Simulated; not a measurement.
Input of a run:

File input.yaml:

```yaml
crystal:
  lattice:
    - [3.496, 0.0, 0.0]
    - [0.0, 6.282, 0.0]
    - [0.0, 0.0, 14.07]
  atoms:
    - { symbol: W, position: [0.0, 0.9005, 0.5] }
    - { symbol: W, position: [0.5, 0.0995, 0.0] }
    - { symbol: W, position: [0.5, 0.5414, 0.5149] }
    - { symbol: W, position: [0.0, 0.4586, 0.0149] }
    - { symbol: Te, position: [0.5, 0.8002, 0.36] }
    - { symbol: Te, position: [0.0, 0.1998, 0.86] }
    - { symbol: Te, position: [0.0, 0.8517, 0.1107] }
    - { symbol: Te, position: [0.5, 0.1483, 0.6107] }
    - { symbol: Te, position: [0.5, 0.3559, 0.1551] }
    - { symbol: Te, position: [0.0, 0.6441, 0.6551] }
    - { symbol: Te, position: [0.0, 0.2941, 0.4035] }
    - { symbol: Te, position: [0.5, 0.7059, 0.9035] }
hamiltonian:
  xc: pbe
  pseudopotentials: { kind: paw }
  dispersion: d4
kpoints:
  mp_grid: { grid: [8, 5, 2] }
scf:
  occupations: { method: fermi_dirac, width: 0.05 }
output:
  forces: true
  stress: true
  write_density: true
  write_potential: true
  elf: true
  volumetric_format: npy
relax:
  f_tol: 0.01
  max_steps: 40
  cell: { stress_tol: 0.05 }
```

Potentials or basis: built-in PAW.

Run with:

```console
$ dft run input.yaml --threads 4 --pin off --max-ram 11264MiB --backend cpu --events-out ev --progress --plain --runs-dir out
```

Problem. What does it give for the relaxed cell?

Solution. a = 3.489 Å, b = 6.270 Å, c = 13.587 Å, α = 90.00°, β = 90.00°, γ = 90.00°.

Problem. Predict the band gap on the k mesh.

Solution. None (metal or under the smearing width).

Problem. Estimate the space group after relaxing (to 0.05 Å).

Solution. Pmn2_1 (No. 31).

Problem. What does it give for the relaxed volume?

Solution. 24.77 Å³/atom.

Forces on the atoms (eV/Å):
```
W    0.000  0.005  0.005
W    0.000 -0.005  0.005
W    0.000 -0.008 -0.004
W    0.000  0.008 -0.004
Te   0.000  0.000 -0.001
Te   0.000  0.000 -0.001
Te   0.000  0.002 -0.001
Te   0.000 -0.002 -0.001
Te   0.000 -0.003 -0.001
Te   0.000  0.003 -0.001
Te   0.000  0.004  0.001
Te   0.000 -0.004  0.001
```

Caveat: the plane-wave basis is chosen anew once the cell has moved, so the energies of steps on either side of that aren't comparable. The run has no spin-orbit coupling, so splittings on Te, W are missing.

Timing: the PBE+D4 cell relaxation behind this (12 atoms in its input) took 5.5 min on 4 threads of Intel Xeon at 2.5 GHz (Skylake/Cascade Lake), with a peak memory of 1.5 GiB. The host was shared, so the time is rough. The program was a development build.
